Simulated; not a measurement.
**Run record: elastic constants by finite strains of ZrRu (Pm-3m)**

Computed with PBEsol, PAW on the program's default frozen-core files (fitted under PBE), scalar-relativistic; not a measurement.

The cell comes from a PAW relaxation under the same functional.

Command line:

```sh
dft run input.yaml --threads 1 --pin off --max-ram 2048MiB --backend cpu --events-out ev --progress --plain --runs-dir out
```

input.yaml:

```yaml
crystal:
  lattice:
    - [3.23195284246, 0.0, 0.0]
    - [0.0, 3.23195284246, 0.0]
    - [0.0, 0.0, 3.23195284246]
  atoms:
    - { symbol: Zr, position: [0.5, 0.5, 0.5] }
    - { symbol: Ru, position: [0.0, 0.0, 0.0] }
kpoints:
  mp_grid: { grid: [14, 14, 14] }
scf:
  occupations: { method: fermi_dirac, width: 0.08 }
hamiltonian:
  xc: pbesol
  pseudopotentials: { kind: paw }
elastic:
  mode: relaxed_ion
  stencil: two_point
  amplitude: 0.005
```

Output:

```
Warning: RAYON_NUM_THREADS=1 ignored (pool sized by the plan → 1); use --threads N
Engine: dft, x86_64-unknown-linux-gnu
Pseudopotentials: kind: paw
Pseudopotential: Zr, paw, valence charge 12, recommended cutoff 420 eV (normal), Zr.paw
Pseudopotential: Ru, paw, valence charge 16, recommended cutoff 420 eV (normal), Ru.paw
Functional definition: PBEsol
  exchange = pbesol_x
  correlation = pbesol_c
Crystal: 2 atoms, lattice volume = 33.759 Å³
Basis set: ecut = 420 eV, 691 PW (Γ), exchange–correlation on 48×48×48 points (8 copies of the dense FFT grid, shifted against one another)
Bands: 18, of which v1, the nominal top of the filled ones, is band 14 counted from 1 (13 counted from 0)
Symmetry: 48 space group operations
Space group: Pm-3m (ITA 221), of the structure as read, at distance tolerance 3.2e-5 Å
k-points: 120 of 2744
Non-local potential: Zr, projectors of the file, l = 0: 3, l = 1: 2, l = 2: 2, l = 3: 2
Non-local potential: Ru, projectors of the file, l = 0: 3, l = 1: 2, l = 2: 2, l = 3: 1
PAW form: soft (Blöchl's): semilocal exchange-correlation on the pseudo side does not see the compensation charge
PAW frozen core: Zr, regenerated for the run's functional, and the local potential with it (the file was generated under x = pbe(κ = 0.804, μ = 0.2195149727645171), c = pbe(β = 0.06672455060314922))
PAW frozen core: Ru, regenerated for the run's functional, and the local potential with it (the file was generated under x = pbe(κ = 0.804, μ = 0.2195149727645171), c = pbe(β = 0.06672455060314922))
PAW one-centre angular grid: Zr, 590 points (default); XC on 64 Gauss nodes
PAW one-centre angular grid: Ru, 590 points (default); XC on 64 Gauss nodes
Initial density: superposition of atomic densities (neutral atoms: chi_scale 0, normalization atom), corrected by the library's trained network
Initial wavefunctions: pseudopotential atomic-orbital guess
Functional: x = pbesol(κ = 0.804, μ = 0.12345679012345678), c = pbesol(β = 0.046)
[... 76 lines left out ...]
  E_vpaw       = -305.139946  (= ΣTr[D̂ρ^β])
  E_aug_tail   = -0.000173  (compensation charges beyond the density's cutoff)
  E_ewald      = -3214.265199
  E_core_change = 0.419016  (= ΣΔE_core)
  E_smearing   = -0.013555  (= −TS)
  E_closure    = -0.000000  (closes the sum)
  Σ components = -9946.419780   (vs F -9946.419780, Δ=0.00e0)
--- Forces (eV/Å), atoms counted from 1 ---
  atom   1  Zr     0.00000000    -0.00000000    -0.00000000
  atom   2  Ru    -0.00000000    -0.00000000    -0.00000000
  max |Σ_I F_I| component: 2.89e-29 eV/Å
--- Stress (GPa, compression-positive) ---
        0.010364       0.000000       0.000000
       -0.000000       0.010364       0.000000
        0.000000       0.000000       0.010364
  P = ⅓ Tr σ = 0.0104 GPa (0.104 kbar)
--- Elastic constants: 2 strain directions × 2 members + reference (group order 48) ---
  dense FFT box of the reference and of every strained cell: 24×24×24
  strains applied: 11, 23; error gains: componentwise 1.00 (the most a stress slope's error grows in a printed constant), spectral 1.73 (1 for all six strains in a standard setting)
  C = ∂σ_k/∂η_j (tension-positive GPa; Voigt order 11 22 33 23 13 12):
       356.517    119.197    119.197     -0.000     -0.000     -0.000
       119.197    356.517    119.197     -0.000     -0.000     -0.000
       119.197    119.197    356.517     -0.000     -0.000     -0.000
        -0.000     -0.000     -0.000     66.974      0.000      0.000
        -0.000     -0.000      0.000      0.000     66.974      0.000
         0.000      0.000     -0.000      0.000      0.000     66.974
  reference stress σ⁰ (GPa):     -0.010     -0.010     -0.010     -0.000     -0.000     -0.000
  C* (energy form; C + prestress term) asymmetry max|C*_kj − C*_jk| = 1.421e-14 GPa — a small one proves nothing (zero by symmetry where the batch's group is 432, −43m or m−3m); a large one is finite-difference/SCF noise where ...
  moduli (Voigt/Reuss/Hill, GPa): K = 198.30/198.30/198.30   G = 87.65/81.11/84.38   E = 221.69   ν = 0.314
  mechanically stable: yes (min eigenvalue of sym C = 66.97 GPa)
  strain η (Voigt 11):  stress-route row diagonal C_11 = 356.52 GPa, energy-path curvature d²(F+E_count+ΔE)/dδ²/Ω₀ = 356.54 GPa
         δ    σ_11 (GPa)             F (eV)   n_scf  n_hpsi   n_pw
    -5.000e-3      -1.8214       -9946.4188237       9  100873    683   relax 0 steps, max|allowed force component| 0.00e0 eV/Å
     5.000e-3       1.7438       -9946.4188636       6   79091    691   relax 0 steps, max|allowed force component| 7.10e-30 eV/Å
  strain η (Voigt 23):  stress-route row diagonal C_44 = 66.97 GPa, energy-path curvature d²(F+E_count+ΔE)/dδ²/Ω₀ = 66.96 GPa
         δ    σ_23 (GPa)             F (eV)   n_scf  n_hpsi   n_pw
    -5.000e-3      -0.3349       -9946.4196068       7  142549    691   relax 0 steps, max|allowed force component| 1.58e-30 eV/Å
     5.000e-3       0.3349       -9946.4196068       5  115853    691   relax 0 steps, max|allowed force component| 3.16e-30 eV/Å
```

The run converged.

**Strained cells**

Elastic constants of a crystal by Kohn-Sham DFT: slopes of the stress over finite engineering strains of the given cell, Voigt indices, Cartesian axes as in the input; stress of each strained cell less that at rest, tension positive.

```tsv
strain component	strain	stress xx (GPa)	stress yy (GPa)	stress zz (GPa)	stress yz (GPa)	stress xz (GPa)	stress xy (GPa)	relaxation steps
xx	-0.005	-1.811	-0.6028	-0.6028	0	0	0	0
xx	0.005	1.754	0.5892	0.5892	0	0	0	0
yz	-0.005	-0.0044	-0.0028	-0.0028	-0.3349	0	0	0
yz	0.005	-0.0044	-0.0028	-0.0028	0.3349	0	0	0
```

Elastic moduli:

Hill averages of a grain aggregate, Debye temperature from the mean sound speed over directions.

```json
{
 "Bulk modulus": "198.3 GPa",
 "Shear modulus": "84.38 GPa",
 "Young modulus": "221.7 GPa",
 "Poisson ratio": "0.3137",
 "Bulk over shear modulus": "2.35",
 "Elastic anisotropy index": "0.4034",
 "Least young modulus": "180.6 GPa",
 "Largest young modulus": "296.8 GPa",
 "Longitudinal sound speed": "5732 m/s",
 "Transverse sound speed": "2987 m/s",
 "Elastic debye temperature": "385.2 K",
 "Linear compressibility (x, y, z)": "1.681, 1.681, 1.681 1/TPa",
 "Zener ratio": "0.5644",
 "Cauchy pressure": "52.22 GPa"
}
```

**Elastic constants**

```
Pressure at rest         : 0.01 GPa
Least elastic eigenvalue : 66.97 GPa
Elastically stable       : yes
```

| index | elastic (GPa) |
| --- | --- |
| 11 | 356.5 |
| 12 | 119.2 |
| 44 | 66.97 |

Caveats: frozen-core PAW files fitted under PBE, their cores solved anew for the functional of the run; responses of metals move with mesh and smearing; the softest shear constant rests on one k mesh, and a soft shear can herald a distortion on cooling.

Time and hardware: 34 s on 1 thread of Intel(R) Xeon(R) Platinum 8488C (Sapphire Rapids), with other jobs on the host, peak memory 0.58 GiB.
